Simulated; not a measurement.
Crystal: BiPd.

```xyz
4
Lattice="4.2300 0.0000 0.0000 -2.1150 3.6633 0.0000 0.0000 0.0000 5.6900" Properties=species:S:1:pos:R:3 pbc="T T T"
Bi    2.1150    1.2211    4.2675
Bi    0.0000    2.4422    1.4225
Pd    0.0000    0.0000    2.8450
Pd    0.0000    0.0000    0.0000
```

Measurements of this composition are mostly on another form, of space group No. 4.

```yaml
Program: an electronic-structure code
Task: single point
Functional: PBEsol
Potentials_or_basis: built-in PAW
Cutoff: "420 eV (not typed: the program's choice for these potentials)"
k_mesh: 7 × 7 × 5
Occupations: fermi-dirac, width 0.05 eV
Spin: no spin polarisation
```

On this cell: pressure 0.4 GPa; largest force under 0.003 eV/Å; band gap on the k mesh none (metal or under the smearing width).

The same run follows on a disturbed copy (atoms moved at random, drawn with an rms of 0.05 Å):

```
Bi Pd
1.0
     4.23000    0.00000    0.00000
    -2.11500    3.66329    0.00000
     0.00000    0.00000    5.69000
Bi Pd
2 2
Cartesian
  2.1364 1.2258 4.2846
  0.0195 2.4272 1.4607
  0.0012 -0.0254 2.8080
  -0.0338 0.0382 0.0317
```

Question: What changes?

Answer: The energy (extrapolated to zero smearing) moves by +8.0 meV/atom; pressure 0.7 GPa; largest force 0.553 eV/Å; band gap on the k mesh none (metal or under the smearing width).

Forces in eV/Å, atoms in the order of the input:
```
Bi  -0.198  0.008 -0.009
Bi  -0.182  0.118 -0.165
Pd   0.134  0.052  0.534
Pd   0.246 -0.178 -0.360
```

Stress tensor (GPa, compression positive):
```
 0.91  0.00  0.16
 0.00  1.23 -0.04
 0.16 -0.04 -0.13
```

Caveats: spin-orbit coupling is left out, which moves the levels of the heavy elements; the PAW data sets come from PBE, with cores solved anew for the run's functional, which leaves a small shift of forces and pressure.

Time and hardware: of two timed runs behind this (PBEsol single point; inputs of 4 atoms), the shorter took 2.8 s of wall time and the longer 32 s, on 2 threads of Arm Neoverse V1. Launch command: `dft run input.yaml --threads 2 --pin off --max-ram 5632MiB --backend cpu --events-out ev --progress --plain --runs-dir out`. The hosts were shared, and the program was a development build.
